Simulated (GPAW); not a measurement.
Runs of GPAW 26.7.0 on AgI (Iodargyrite). It takes space group P6_3mc (No. 186, hexagonal). The conventional cell has a = 4.590 Å, b = 4.590 Å, c = 7.520 Å, α = 90.00°, β = 90.00°, γ = 120.00°. Around I (site symmetry 3m) lie 4 Ag at 2.78 to 2.82 Å. Around Ag (site symmetry 3m) lie 4 I at 2.78 to 2.82 Å. 

```tsv
task	level	potentials or basis	spin	k mesh	band path	band points	spin axis theta (degrees)	spin axis phi (degrees)	soc after scf	gap on the mesh (eV)	pressure (GPa)	largest force (eV/Å)
band structure	PBEsol	PAW data sets generated in the run's folder for this functional, pw	off	7 × 7 × 4	GMKGALHA,LM,KH	100	-	-	-	1.24	-0.4	0.08
band structure	PBEsol	PAW data sets generated in the run's folder for this functional, pw	SOC, no magnetisation	7 × 7 × 4	GMKGALHA,LM,KH	100	90	0	second variation	0.96	-0.4	0.08
band structure	LDA	the program's PAW data sets (release 1.2.1) made for this functional, pw	off	5 × 5 × 3	GMKGALHA,LM,KH	100	-	-	-	1.09	(a)	0.08
band structure	PBEsol	PAW data sets generated in the run's folder for this functional, pw	off	5 × 5 × 3	GMKGALHA,LM,KH	100	-	-	-	1.24	-0.4	0.08
single point	PBEsol	PAW data sets generated in the run's folder for this functional, pw	off	7 × 7 × 4	-	-	-	-	-	1.24	-0.4	0.08
```

Alike in all rows: cell as given; cutoff (eV) 600; smearing fermi-dirac 0.05 eV.

Problem. Fill in the values left out.

Solution. (a) -2.1.

Caveats: spin-orbit coupling is left out, which moves the levels of the heavy elements (some runs); spin-orbit coupling was added after a scalar SCF, so levels and gaps hold it while energy, forces, pressure and moments don't (some runs); this program's spin-orbit splittings come out too wide for heavy elements (some runs).

A k mesh can miss the band edges, and rows without SOC leave out spin-orbit coupling on Ag, I.

Wall-clock times with 4 atoms in the input: PBEsol single point, 2.5 min; LDA band structure, 6.5 min; PBEsol band structure (3 runs), 6 to 7.7 min each. They ran on one thread of AMD EPYC 7R43 (Zen 3) or Arm Neoverse V2. Each time covers all that its run computed. The hosts were shared, so the times are rough.
